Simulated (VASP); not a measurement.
The system is BaMn2As2.

```
Ba As Mn
1.0
    -2.13184    2.13184    6.69049
     2.13184   -2.13184    6.69049
     2.13184    2.13184   -6.69049
Ba As Mn
1 2 2
Direct
  0.00000 0.00000 0.00000
  0.36192 0.36192 0.00000
  0.63808 0.63808 0.00000
  0.25000 0.75000 0.50000
  0.75000 0.25000 0.50000
```

The cell is a database's computed one.

Base run:

| Item | Value |
| --- | --- |
| Program | VASP 6.6.1 |
| Functional | PBEsol |
| Potentials or basis | VASP PAW PBE potentials, release 64 (Ba_sv, As, Mn_pv) |
| Cutoff | 520 eV |
| k mesh | 10 × 10 × 10 |
| Occupations | gaussian, width 0.02 eV |
| Spin | collinear spin, ferromagnetic start |
| Starting moments | [0.0, 0.0, 0.0, 4.0, 4.0] μB |

Its results: pressure -6.6 GPa; net moment 7.72 μB per cell; site moments Ba +0.04; As -0.07; Mn +3.63 μB; largest force 0.810 eV/Å.

**Question.** The run is repeated on the same cell with these changes: functional from PBEsol to LDA; potentials or basis from VASP PAW PBE potentials, release 64 (Ba_sv, As, Mn_pv) to VASP PAW LDA potentials, release 64 (Ba_sv, As, Mn_pv). What comes out?

**Answer.** Pressure -10.1 GPa; net moment 7.21 μB per cell; site moments Ba +0.03; As -0.06; Mn +3.40 μB; largest force 1.215 eV/Å.

Caveats: only a ferromagnetic start was run, and an antiferromagnetic order may lie lower in energy; the PAW data sets were made with another functional, which shifts forces and pressure a little (some runs); forces of over 1 eV/Å show positions far from the minimum, so gaps and moduli don't describe the material at rest (some runs).

Wall times with 5 atoms in the input: PBEsol band structure, 35 min; LDA band structure, 37 min. They ran on 2 MPI ranks of Intel Xeon Platinum 8375C (Ice Lake). Launch command: `mpirun -np 2 vasp_std > vasp.out`. Each time covers all that its run computed. The hosts were shared, so the times are rough.
